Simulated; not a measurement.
Crystal: SrCd2P2.

```
Cd Sr P
1.0
     4.35952    0.00000    0.00000
    -2.17976    3.77546    0.00000
     0.00000    0.00000    7.31153
Cd Sr P
2 1 2
Direct
  0.66667 0.33333 0.36513
  0.33333 0.66667 0.63487
  0.00000 0.00000 0.00000
  0.33333 0.66667 0.25433
  0.66667 0.33333 0.74567
```

The cell comes from a database or a generator and needn't be the stable form of this composition.

* Program: an electronic-structure code
* Task: single point
* Functional: PBE
* Potentials or basis: built-in PAW
* Cutoff: 420 eV (not typed: the program's choice for these potentials)
* k mesh: 7 × 7 × 4
* Occupations: fermi-dirac, width 0.05 eV
* Spin: no spin polarisation

On this cell: pressure 0.7 GPa; largest force 0.091 eV/Å; band gap on the k mesh 0.74 eV, direct.

The same run follows on a disturbed copy (atoms moved at random, drawn with an rms of 0.05 Å):

```xyz
5
Lattice="4.3595 0.0000 0.0000 -2.1798 3.7755 0.0000 0.0000 0.0000 7.3115" Properties=species:S:1:pos:R:3 pbc="T T T"
Cd    2.2174    1.2656    2.6950
Cd    0.0152    2.5036    4.6372
Sr   -0.0212   -0.0164   -0.0263
P    -0.0139    2.5579    1.8490
P     2.2291    1.2615    5.4148
```

Question: What changes?

Answer: The energy moves by +5.3 meV/atom; pressure 0.9 GPa; largest force 0.374 eV/Å; band gap on the k mesh 0.70 eV, direct.

Forces on the atoms (eV/Å):
```
Cd  -0.194  0.091 -0.250
Cd   0.153  0.076 -0.058
Sr   0.103  0.078  0.153
P    0.174 -0.174 -0.126
P   -0.236 -0.071  0.281
```

Stress tensor (GPa, compression positive):
```
 0.89  0.32 -0.11
 0.32  0.89 -0.03
-0.11 -0.03  0.92
```

Caveats: odd divisions of the mesh miss points on the zone boundary, where band edges often lie, so the gap on the mesh can be too wide.

A k mesh can miss the band edges.

Of two timed runs behind this (PBE single point; inputs of 5 atoms), the shorter took 4 s of wall time and the longer 20 s, on 2 threads of Intel Xeon at 2.7 GHz. Launch command: `dft run input.yaml --threads 2 --pin off --max-ram 5120MiB --backend cpu --events-out ev --progress --plain --runs-dir out`. The hosts were shared, and the program was a development build.
